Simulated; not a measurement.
**Ta: a jump of O**

These are results of DFT PBE, scalar-relativistic, plane waves, PAW, not measurements. Settings: 420 eV cutoff, 4×4×4 k-mesh, shifted by half a step, Gaussian smearing of 0.10 eV, no spin polarisation.

Host crystal, relaxed:

```cif
data_structure
_symmetry_space_group_name_H-M 'P 1'
_symmetry_Int_Tables_number 1
_cell_length_a 2.8744
_cell_length_b 2.8744
_cell_length_c 2.8744
_cell_angle_alpha 109.471
_cell_angle_beta 109.471
_cell_angle_gamma 109.471
_cell_volume 18.28
loop_
_atom_site_label
_atom_site_type_symbol
_atom_site_fract_x
_atom_site_fract_y
_atom_site_fract_z
_atom_site_occupancy
Ta1 Ta 0.00000 0.00000 0.00000 1
```

In a supercell of 16 host sites, interstitial O hops to an equivalent place, moving 1.66 Å between the relaxed ends. Climbing-image nudged elastic band at fixed cell with images 0 (start) to 6 (end), the path measured over all atoms, converged to 0.05 eV/Å; the order of the saddle wasn't checked, and the small cell leaves errors of about a tenth of an eV.

Supercell rows in host cell vectors: 0 2 2; 2 0 2; 2 2 0. O was set at (0.250, 0.500, 0.750) of the host cell.

At the relaxed start O has 2 Ta at 1.96 Å, 4 Ta at 2.33 Å.

Spin-orbit coupling is left out, which matters for the bands and energies of heavy elements.

Question: What barrier does the band give, and what surrounds the atom at the top?

Answer: 0.69 eV at image 3, where O has 4 Ta at 2.02 Å, 4 Ta at 3.08 Å.

Cost: 1 run of about 100 core-minutes, on Intel Xeon Processor @ 2.50GHz (Skylake/Cascade Lake) (shared hosts).